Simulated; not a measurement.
## Structure optimisation: lanthanum, dhcp

The calculation used an electronic-structure code, DFT, PBEsol, plane waves (420 eV) with PAW, scalar-relativistic. The PAW files were generated under PBE, with cores re-solved for the functional.

k-point mesh 10×10×3, Fermi-Dirac smearing 0.05 eV, starting moments 1.00 ×4 μB. Cell and atoms relax.

Starting structure:

```yaml
crystal:
  lattice:
    - [3.77000, 0.00000, 0.00000]
    - [-1.88500, 3.26492, 0.00000]
    - [0.00000, 0.00000, 12.15900]
  atoms:
    - { symbol: La, position: [0.00000, 0.00000, 0.00000] }
    - { symbol: La, position: [0.00000, 0.00000, 0.50000] }
    - { symbol: La, position: [0.33333, 0.66667, 0.75000] }
    - { symbol: La, position: [0.66667, 0.33333, 0.25000] }
```

Problem. The pressure at the start is -2.2 GPa. By how much does the volume change?

Solution. From 37.42 to 34.09 Å³ per atom, -8.9 %. The final cell has a = 3.665 Å, c = 11.719 Å (c/a = 3.197).

Problem. How much energy does the relaxation gain?

Solution. 23.6 meV per atom.

Path of the relaxation (the plane waves are chosen anew near the end, which can shift the energy a little):

```tsv
step	E − E(final) (meV/atom)	V (Å³/atom)	P (GPa)	max force (eV/Å)
0	23.59	37.416	-2.18	0.000
1	2.29	35.130	-0.73	0.000
2	-0.06	34.086	0.04	0.000
3	0.00	34.086	0.04	0.000
```

Problem. Which magnetic state does it end in?

Solution. non-magnetic.

Cost: the PBEsol relaxation behind this (4 atoms in its input) took 24 s of wall time on 4 threads (processor not recorded). The program was a development build.
